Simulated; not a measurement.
# Au (Fm-3m): equation of state

How stiff is Au in PBE, and what volume does it want? The cell is scaled to several volumes.

Program: an electronic-structure code. These are calculated values, not measurements. Logs are shortened: lines on timing, memory, paths and dates and some standing lists are left out, and cuts for length are marked.

## (1) The crystal as given

It takes space group Fm-3m (No. 225, cubic). Conventional cell: a = 4.070 Å, b = 4.070 Å, c = 4.070 Å, α = 90.00°, β = 90.00°, γ = 90.00°. Around Au (site symmetry m-3m) lie 12 Au at 2.88 Å.

## (2) Single point, PBE, 15.84 Å³/atom (volume scaled by 0.94)

File input.yaml:

```yaml
crystal:
  lattice:
    - [0.0, 1.9934577312, 1.9934577312]
    - [1.9934577312, 0.0, 1.9934577312]
    - [1.9934577312, 1.9934577312, 0.0]
  atoms:
    - { symbol: Au, position: [0.0, 0.0, 0.0] }
hamiltonian:
  xc: pbe
  pseudopotentials: { kind: paw }
kpoints:
  mp_grid: { grid: [11, 11, 11] }
scf:
  occupations: { method: fermi_dirac, width: 0.05 }
output:
  forces: true
  stress: true
  eigenvalues: true
```

Potentials or basis: built-in PAW.

Started as:

```bash
$ dft run input.yaml --threads 1 --pin off --max-ram 2560MiB --backend cpu --events-out ev --progress --plain --runs-dir out
```

Log:

```text
Warning: RAYON_NUM_THREADS=1 ignored (pool sized by the plan → 1); use --threads N
Engine: dft, aarch64-unknown-linux-gnu
Pseudopotentials: kind: paw
Pseudopotential: Au, paw, valence charge 19, recommended cutoff 420 eV (normal), Au.paw
Functional definition: PBE
  parameter kappa = 0.804
  parameter beta = 0.06672455060314922
  exchange = pbe_x(kappa = kappa, mu = beta*pi^2/3)
  correlation = pbe_c(beta = beta)
Crystal: 1 atoms, lattice volume = 15.843 Å³
Basis set: ecut = 420 eV, 331 PW (Γ), exchange–correlation on 40×40×40 points (8 copies of the dense FFT grid, shifted against one another)
Bands: 14, of which v1, the nominal top of the filled ones, is band 10 counted from 1 (9 counted from 0)
Symmetry: 48 space group operations
Space group: Fm-3m (ITA 225), of the structure as read, at distance tolerance 2.5e-5 Å
k-points: 56 of 1331
Non-local potential: Au, projectors of the file, l = 0: 3, l = 1: 2, l = 2: 2, l = 3: 1
PAW form: soft (Blöchl's): semilocal exchange-correlation on the pseudo side does not see the compensation charge
PAW one-centre angular grid: Au, 590 points (default); XC on 64 Gauss nodes
Initial density: superposition of atomic densities (neutral atoms: chi_scale 0, normalization atom), corrected by the library's trained network
Initial wavefunctions: pseudopotential atomic-orbital guess
Functional: x = pbe(κ = 0.804, μ = 0.2195149727645171), c = pbe(β = 0.06672455060314922)
SCF iter   1: F=—  HF=-13149.190099 eV  |F-HF|=—  |Δ(HF+E_count)|=         —  Δρ=1.72e-3  dr2=1.06e-4  ethr=1.77e-3  ⟨swp⟩=4.7  Hψ=3997  notcnv=0
preconditioner: auto → none  [insulator: Δε(μ)=0.139 eV  Ē_g=16.843 eV  σ=0.050 eV  W_gap=0.60  n_scr=8 (ndim 8)  ℏωp=30.9 eV  f_vac=0.000  D(μ)=0.28/eV (n_scr^D=0)  ε∞_Penn≈4.4]
SCF iter   2: F=—  HF=-13149.190466 eV  |F-HF|=—  |Δ(HF+E_count)|=   3.67e-4  Δρ=8.82e-4  dr2=2.50e-5  ethr=5.59e-7  ⟨swp⟩=2.7  Hψ=1758  notcnv=0
SCF iter   3: F=—  HF=-13149.190555 eV  |F-HF|=—  |Δ(HF+E_count)|=   8.95e-5  Δρ=2.39e-4  dr2=7.70e-6  ethr=1.32e-7  ⟨swp⟩=2.0  Hψ=1083  notcnv=0
SCF iter   4: F=—  HF=-13149.190554 eV  |F-HF|=—  |Δ(HF+E_count)|=   1.35e-6  Δρ=3.44e-5  dr2=1.00e-7  ethr=4.05e-8  ⟨swp⟩=2.1  Hψ=1054  notcnv=0
iter 5 did not close the SCF: its close was put off for the readings that it lacked (scf_convergence_deferred on its scf_iter line)
SCF iter   5: F=-13149.190554 eV  HF=-13149.190554 eV  |F-HF|=1.60e-9  |Δ(HF+E_count)|=   4.45e-8  Δρ=6.38e-6  dr2=4.32e-9  ethr=5.28e-10  ⟨swp⟩=2.0  Hψ=1251  notcnv=0
SCF iter   6: F=-13149.190554 eV  HF=-13149.190554 eV  |F-HF|=1.78e-10  |Δ(HF+E_count)|=  4.17e-10  Δρ=1.43e-6  dr2=3.14e-10  ethr=2.28e-11  ⟨swp⟩=2.5  Hψ=2441  notcnv=0
SCF 1 converged in 6 iterations: F = -13149.190554 eV  dr2 = 3.14e-10
SCF converged after 6 iterations
Free energy (F): -13149.190554 eV
Harris-Foulkes:  -13149.190554 eV  (|F-HF|=1.78e-10)
Internal energy: -13149.188233 eV  (E = F + TS)
E sigma→0 (E₀):  -13149.189393 eV
Entropy (-TS):   -0.002322 eV (-2.322 meV/atom)
Fermi energy:    22.727532 eV
--- Per-component energies (eV) ---
  E_band       = -172.935786
  E_kinetic    = 607.106306
  E_local      = -1595.296586  (includes V_loc(G=0)·N_el)
  E_nonlocal   = 74.125031
  E_hartree    = 689.671773
  E_xc         = -229.103263
  E_vxc        = -276.755079  (∫ρ·V_xc dr)
  E_paw        = -9706.745654  (= ΣΔE_a)
  E_vpaw       = -361.461328  (= ΣTr[D̂ρ^β])
  E_aug_tail   = 0.001437  (compensation charges beyond the density's cutoff)
  E_ewald      = -2988.947276
  E_smearing   = -0.002322  (= −TS)
  E_closure    = 0.000000  (closes the sum)
  Σ components = -13149.190554   (vs F -13149.190554, Δ=0.00e0)
--- Forces (eV/Å), atoms counted from 1 ---
  atom   1  Au    -0.00000000     0.00000000    -0.00000000
  max |Σ_I F_I| component: 6.57e-32 eV/Å
--- Stress (GPa, compression-positive) ---
       25.459570       0.000000       0.000000
        0.000000      25.459570      -0.000000
       -0.000000       0.000000      25.459570
  P = ⅓ Tr σ = 25.4596 GPa (254.596 kbar)
--- Band table (eV; the first three rows and the last of 56) ---
  k-point 0: bands = ["-82.9725", "-34.2996", "-34.2996", "-34.2996", "12.0806", "17.6381", "17.6381", "17.6381", "19.3646", "19.3646", "37.0888", "41.4980", "41.4980", "41.4980"]
  k-point 1: bands = ["-82.9711", "-34.3231", "-34.3031", "-34.3031", "12.3874", "17.5337", "17.7448", "17.7448", "19.3169", "19.3169", "37.4707", "39.8985", "41.8988", "41.8988"]
  k-point 2: bands = ["-82.9674", "-34.3862", "-34.3125", "-34.3125", "13.2240", "17.3617", "17.9373", "17.9373", "19.3168", "19.3168", "36.8692", "38.3680", "42.9352", "42.9352"]
  k-point 55: bands = ["-82.9494", "-34.5044", "-34.4886", "-34.4072", "16.1675", "16.7731", "17.4180", "19.2190", "20.9888", "27.3070", "28.9334", "30.0135", "33.2984", "44.4599"]
```

Run time: 0.83 s. Hardware: 1 thread of Arm Neoverse V1, shared host; peak memory 0.25 GiB.

Results:

- Free energy: -13149.1906 eV
- Pressure: 25.5 GPa
- Band gap on the k mesh: none (metal or under the smearing width)

## (3) Single point, PBE, 16.18 Å³/atom (volume scaled by 0.96)

Changes to input.yaml since step 2:

```diff
@@ -2,5 +2,5 @@
   lattice:
-    - [0.0, 1.9934577312, 1.9934577312]
-    - [1.9934577312, 0.0, 1.9934577312]
-    - [1.9934577312, 1.9934577312, 0.0]
+    - [0.0, 2.0074966285, 2.0074966285]
+    - [2.0074966285, 0.0, 2.0074966285]
+    - [2.0074966285, 2.0074966285, 0.0]
   atoms:
```

Potentials or basis: built-in PAW.

Started as:

```bash
$ dft run input.yaml --threads 1 --pin off --max-ram 2560MiB --backend cpu --events-out ev --progress --plain --runs-dir out
```

It took 0.82 s on 1 thread of Arm Neoverse V1, shared host; peak memory 0.26 GiB.

It converged, with:

```yaml
Free_energy: -13149.2382 eV
Pressure: 19.9 GPa
Band_gap_on_the_k_mesh: none (metal or under the smearing width)
```

## (4) Single point, PBE, 16.52 Å³/atom (volume scaled by 0.98)

Changes to input.yaml since step 3:

```diff
@@ -2,5 +2,5 @@
   lattice:
-    - [0.0, 2.0074966285, 2.0074966285]
-    - [2.0074966285, 0.0, 2.0074966285]
-    - [2.0074966285, 2.0074966285, 0.0]
+    - [0.0, 2.0213418704, 2.0213418704]
+    - [2.0213418704, 0.0, 2.0213418704]
+    - [2.0213418704, 2.0213418704, 0.0]
   atoms:
```

Started as:

```bash
$ dft run input.yaml --threads 1 --pin off --max-ram 2560MiB --backend cpu --events-out ev --progress --plain --runs-dir out
```

It took 0.84 s on 1 thread of Arm Neoverse V1, shared host; peak memory 0.26 GiB.

It converged, with:

```
Free energy            : -13149.2749 eV
Pressure               : 15.1 GPa
Band gap on the k mesh : none (metal or under the smearing width)
```

## (5) Single point, PBE, 16.85 Å³/atom

File input.yaml:

```yaml
crystal:
  lattice:
    - [0.0, 2.035, 2.035]
    - [2.035, 0.0, 2.035]
    - [2.035, 2.035, 0.0]
  atoms:
    - { symbol: Au, position: [0.0, 0.0, 0.0] }
hamiltonian:
  xc: pbe
  pseudopotentials: { kind: paw }
kpoints:
  mp_grid: { grid: [11, 11, 11] }
scf:
  occupations: { method: fermi_dirac, width: 0.05 }
output:
  forces: true
  stress: true
  eigenvalues: true
  write_density: true
  write_potential: true
  elf: true
  volumetric_format: npy
```

Started as:

```bash
$ dft run input.yaml --threads 1 --pin off --max-ram 2560MiB --backend cpu --events-out ev --progress --plain --runs-dir out
```

Wall time 1.1 s (1 thread of Arm Neoverse V1, shared host); peak memory 0.26 GiB.

It converged, with:

```yaml
Free_energy: -13149.3021 eV
Pressure: 10.8 GPa
Band_gap_on_the_k_mesh: none (metal or under the smearing width)
```

## (6) Single point, PBE, 17.19 Å³/atom (volume scaled by 1.02)

File input.yaml:

```yaml
crystal:
  lattice:
    - [0.0, 2.048477214, 2.048477214]
    - [2.048477214, 0.0, 2.048477214]
    - [2.048477214, 2.048477214, 0.0]
  atoms:
    - { symbol: Au, position: [0.0, 0.0, 0.0] }
hamiltonian:
  xc: pbe
  pseudopotentials: { kind: paw }
kpoints:
  mp_grid: { grid: [11, 11, 11] }
scf:
  occupations: { method: fermi_dirac, width: 0.05 }
output:
  forces: true
  stress: true
  eigenvalues: true
```

Potentials or basis: built-in PAW.

Started as:

```bash
$ dft run input.yaml --threads 1 --pin off --max-ram 2560MiB --backend cpu --events-out ev --progress --plain --runs-dir out
```

Wall time 0.85 s (1 thread of Arm Neoverse V1, shared host); peak memory 0.26 GiB.

It converged, with:

```yaml
Free_energy: -13149.3207 eV
Pressure: 7.0 GPa
Band_gap_on_the_k_mesh: none (metal or under the smearing width)
```

## (7) Single point, PBE, 17.53 Å³/atom (volume scaled by 1.04)

File input.yaml:

```yaml
crystal:
  lattice:
    - [0.0, 2.0617793868, 2.0617793868]
    - [2.0617793868, 0.0, 2.0617793868]
    - [2.0617793868, 2.0617793868, 0.0]
  atoms:
    - { symbol: Au, position: [0.0, 0.0, 0.0] }
hamiltonian:
  xc: pbe
  pseudopotentials: { kind: paw }
kpoints:
  mp_grid: { grid: [11, 11, 11] }
scf:
  occupations: { method: fermi_dirac, width: 0.05 }
output:
  forces: true
  stress: true
  eigenvalues: true
  write_density: true
  write_potential: true
  elf: true
  volumetric_format: npy
```

Potentials or basis: built-in PAW.

Started as:

```bash
$ dft run input.yaml --threads 1 --pin off --max-ram 2560MiB --backend cpu --events-out ev --progress --plain --runs-dir out
```

Log:

```text
Warning: RAYON_NUM_THREADS=1 ignored (pool sized by the plan → 1); use --threads N
Engine: dft, aarch64-unknown-linux-gnu
Pseudopotentials: kind: paw
Pseudopotential: Au, paw, valence charge 19, recommended cutoff 420 eV (normal), Au.paw
Functional definition: PBE
  parameter kappa = 0.804
  parameter beta = 0.06672455060314922
  exchange = pbe_x(kappa = kappa, mu = beta*pi^2/3)
  correlation = pbe_c(beta = beta)
Crystal: 1 atoms, lattice volume = 17.529 Å³
Basis set: ecut = 420 eV, 331 PW (Γ), exchange–correlation on 40×40×40 points (8 copies of the dense FFT grid, shifted against one another)
Bands: 14, of which v1, the nominal top of the filled ones, is band 10 counted from 1 (9 counted from 0)
Symmetry: 48 space group operations
Space group: Fm-3m (ITA 225), of the structure as read, at distance tolerance 2.6e-5 Å
k-points: 56 of 1331
Non-local potential: Au, projectors of the file, l = 0: 3, l = 1: 2, l = 2: 2, l = 3: 1
PAW form: soft (Blöchl's): semilocal exchange-correlation on the pseudo side does not see the compensation charge
PAW one-centre angular grid: Au, 590 points (default); XC on 64 Gauss nodes
[... 25 lines left out ...]
  E_nonlocal   = 74.303037
  E_hartree    = 742.417970
  E_xc         = -227.925147
  E_vxc        = -275.124679  (∫ρ·V_xc dr)
  E_paw        = -9706.728878  (= ΣΔE_a)
  E_vpaw       = -361.545802  (= ΣTr[D̂ρ^β])
  E_aug_tail   = 0.001435  (compensation charges beyond the density's cutoff)
  E_ewald      = -2889.901846
  E_smearing   = -0.000990  (= −TS)
  E_closure    = -0.000000  (closes the sum)
  Σ components = -13149.331882   (vs F -13149.331882, Δ=0.00e0)
--- Forces (eV/Å), atoms counted from 1 ---
  atom   1  Au    -0.00000000     0.00000000     0.00000000
  max |Σ_I F_I| component: 3.70e-32 eV/Å
--- Stress (GPa, compression-positive) ---
        3.676502       0.000000       0.000000
       -0.000000       3.676502       0.000000
        0.000000       0.000000       3.676502
  P = ⅓ Tr σ = 3.6765 GPa (36.765 kbar)
--- Band table (eV; the first three rows and the last of 56) ---
  k-point 0: bands = ["-85.4712", "-36.8311", "-36.8311", "-36.8311", "10.3011", "15.3331", "15.3331", "15.3331", "16.7786", "16.7786", "34.3824", "38.2195", "38.2195", "38.2195"]
  k-point 1: bands = ["-85.4704", "-36.8468", "-36.8335", "-36.8335", "10.5806", "15.2488", "15.4243", "15.4243", "16.7411", "16.7411", "34.6695", "36.6120", "38.5316", "38.5316"]
  k-point 2: bands = ["-85.4682", "-36.8887", "-36.8399", "-36.8399", "11.3488", "15.1130", "15.5887", "15.5887", "16.7467", "16.7467", "33.3988", "35.4745", "39.2688", "39.2688"]
  k-point 55: bands = ["-85.4577", "-36.9683", "-36.9577", "-36.9036", "14.1209", "14.6207", "15.1746", "16.6855", "18.1398", "23.9802", "25.7092", "26.6480", "29.7700", "40.7420"]
```

rho_z.tsv:

```text
# z_ang	rho[e/angstrom^3]
# format = dft-planar-average/11
# lattice	0.000000000	2.061779387	2.061779387
# lattice	2.061779387	0.000000000	2.061779387
# lattice	2.061779387	2.061779387	0.000000000
# sites	1
# site	79	0.000000000	0.000000000	0.000000000
0.000000	2.309914e0
0.145790	2.222704e0
0.291580	1.982626e0
0.437369	1.640841e0
0.583159	1.260357e0
0.728949	9.008022e-1
[... 12 lines left out ...]
2.624217	1.982626e0
2.770007	2.222704e0
```

v_z.tsv:

```text
# z_ang	v_es[eV]	v_tot[eV]
# format = dft-planar-average/11
# xc	pbe
# density_cutoff_ev	1680
# datasets	Au=:simpson_from_first_knot:soft
# lattice	0.000000000	2.061779387	2.061779387
# lattice	2.061779387	0.000000000	2.061779387
# lattice	2.061779387	2.061779387	0.000000000
# sites	1
# site	79	0.000000000	0.000000000	0.000000000
0.000000	3.174986e0	-1.261153e1
0.145790	3.488565e0	-1.216345e1
0.291580	4.444607e0	-1.080855e1
0.437369	6.071214e0	-8.536921e0
0.583159	8.360581e0	-5.400099e0
0.728949	1.119566e1	-1.593829e0
[... 12 lines left out ...]
2.624217	4.444607e0	-1.080855e1
2.770007	3.488565e0	-1.216345e1
```

Run time: 1.1 s. Hardware: 1 thread of Arm Neoverse V1, shared host; peak memory 0.26 GiB.

What came out:

* Free energy: -13149.3319 eV
* Pressure: 3.7 GPa
* Band gap on the k mesh: none (metal or under the smearing width)

## (8) Single point, PBE, 17.87 Å³/atom (volume scaled by 1.06)

File input.yaml:

```yaml
crystal:
  lattice:
    - [0.0, 2.0749120936, 2.0749120936]
    - [2.0749120936, 0.0, 2.0749120936]
    - [2.0749120936, 2.0749120936, 0.0]
  atoms:
    - { symbol: Au, position: [0.0, 0.0, 0.0] }
hamiltonian:
  xc: pbe
  pseudopotentials: { kind: paw }
kpoints:
  mp_grid: { grid: [11, 11, 11] }
scf:
  occupations: { method: fermi_dirac, width: 0.05 }
output:
  forces: true
  stress: true
  eigenvalues: true
```

Started as:

```bash
$ dft run input.yaml --threads 1 --pin off --max-ram 2560MiB --backend cpu --events-out ev --progress --plain --runs-dir out
```

Run time: 0.94 s. Hardware: 1 thread of Arm Neoverse V1, shared host; peak memory 0.26 GiB.

It converged, with:

| Item | Value |
| --- | --- |
| Free energy | -13149.3365 eV |
| Pressure | 0.7 GPa |
| Band gap on the k mesh | none (metal or under the smearing width) |

## (9) Equation of state, PBE

Potentials or basis: built-in PAW.

No new run: the results of the series are fitted here.

What came out:

- Equilibrium volume: 17.96 Å³/atom (rough: see the caveat)
- Bulk modulus: 142 GPa (rough)

Energy against volume, from the lowest point:
| volume (Å³/atom) | energy (meV/atom) |
| --- | --- |
| 15.843 | 145.92 |
| 16.181 | 98.27 |
| 16.518 | 61.53 |
| 16.855 | 34.40 |
| 17.192 | 15.76 |
| 17.529 | 4.59 |
| 17.866 | 0.00 |

Caveat: the minimum lies near or beyond the end of the volumes run. Spin-orbit coupling is left out, which matters for the levels of Au.
